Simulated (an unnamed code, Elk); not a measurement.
**Ni L3-edge absorption of TiNi**

```xyz
2
Lattice="2.9881 0.0000 0.0000 0.0000 2.9881 0.0000 0.0000 0.0000 2.9881" Properties=species:S:1:pos:R:3 pbc="T T T"
Ti    1.4940    1.4940    1.4940
Ni    0.0000    0.0000    0.0000
```

Atoms are numbered in the order listed.

The cell is the one relaxed in the Materials Project (mp-571), not relaxed further here; entries there can be hypothetical.

Spin polarisation is left out, and whether a magnetic state lies lower isn't shown here.

These are results of DFT, PBE, all-electron APW+lo, Dirac cores, scalar-relativistic bands with second-variational spin-orbit coupling (Elk 11.2.3 with local patches), not measurements.

Sampling and basis: a Γ-centred 10×10×10 k mesh, Fermi–Dirac smearing of 0.272 eV, R·Kmax = 8 on the mean sphere radius, lmax = 10, no spin polarisation; the unnamed code's LAPW agrees with Elk's plain run of this crystal in finding no gap (where the two part, Elk's levels and gaps are left out); second-variational spin–orbit splittings of p shells run somewhat low.

The Ni 2p shell is put among the bands by a local orbital, and Im ε is summed over dipole transitions between independent particles: no core hole and no many-body shifts, Lorentzian width 0.27 eV, then smoothed by a Gaussian of σ = 0.45 eV. The mean is that of the xx, yy and zz components. Energies count from the threshold (the core level to the lowest empty state), 831 eV on the Kohn–Sham scale; measured edges lie higher. Transitions from the deeper spin–orbit partner start 17.3 eV higher and lie outside the range shown. Heights depend on the basis, and the smearing of the occupations adds weight just under the threshold. Peak positions grow less certain, by 1 to 2 eV, past some 12 eV over an onset, and fine ripples come from the finite k mesh.

**Question.** Where do the distinct peaks (prominence of 5 units or more within the range shown) of the orientation-averaged spectrum lie (height, with the largest as 100)?

**Answer.** 0.4 eV (100).

**Question.** Tabulate the spectrum, scaled to 100 at the maximum of the mean.

**Answer.** 
```json
{"E − threshold (eV)": "-1.4", "mean": "11"}
{"E − threshold (eV)": "-0.3", "mean": "61"}
{"E − threshold (eV)": "0.8", "mean": "95"}
{"E − threshold (eV)": "1.9", "mean": "71"}
{"E − threshold (eV)": "3.0", "mean": "42"}
{"E − threshold (eV)": "4.2", "mean": "18"}
{"E − threshold (eV)": "5.3", "mean": "14"}
{"E − threshold (eV)": "6.4", "mean": "11"}
{"E − threshold (eV)": "7.5", "mean": "11"}
{"E − threshold (eV)": "8.6", "mean": "21"}
{"E − threshold (eV)": "9.7", "mean": "20"}
{"E − threshold (eV)": "10.9", "mean": "20"}
{"E − threshold (eV)": "12.0", "mean": "21"}
{"E − threshold (eV)": "13.1", "mean": "21"}
{"E − threshold (eV)": "14.2", "mean": "23"}
{"E − threshold (eV)": "15.3", "mean": "30"}
```

Wall-clock times with 2 atoms in the input: unnamed code, 31 s, on one thread (processor not recorded). The unnamed code was a development build.
